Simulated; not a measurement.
**PW (Pnma)**

Level of theory: DFT PBE, scalar-relativistic, plane waves, PAW.

Plane waves to 420 eV, a k mesh through Γ of 6×12×6 on the computed 8-atom cell and Gaussian smearing (0.10 eV); no spin polarisation.

The structure is relaxed at this level of theory with its symmetry kept. Whether it is the stable form of this composition wasn't checked.

```cif
data_structure
_symmetry_space_group_name_H-M 'Pnma'
_symmetry_Int_Tables_number 62
_cell_length_a 5.7572
_cell_length_b 3.2678
_cell_length_c 6.2516
_cell_angle_alpha 90.000
_cell_angle_beta 90.000
_cell_angle_gamma 90.000
_cell_volume 117.61
loop_
_atom_site_label
_atom_site_type_symbol
_atom_site_symmetry_multiplicity
_atom_site_Wyckoff_symbol
_atom_site_fract_x
_atom_site_fract_y
_atom_site_fract_z
_atom_site_occupancy
P1 P 4 c 0.81547 0.75000 0.56619 1
W1 W 4 c 0.98629 0.75000 0.18807 1
```

| Quantity | Value |
| --- | --- |
| Space group | Pnma (No. 62) |
| Volume per atom | 14.70 Å³ |
| Formation energy from the elements' standard states (uncorrected) | -0.390 eV/atom |
| Kohn–Sham band gap | none (metal) |
| Density of states at the Fermi level | 3.78 states/eV per cell |
| Löwdin character within 0.5 eV of the Fermi level | W 5d 78 %, P 3p 11 %, unprojected 6 % |
| Bader charges (e) | P (4 in the cell) -0.85, W (4 in the cell) 0.85 |

Spin-orbit coupling is left out, which matters for the bands of heavy elements.

Cost: 1 run of about 4.2 core-minutes, on Arm Neoverse V1 (shared hosts).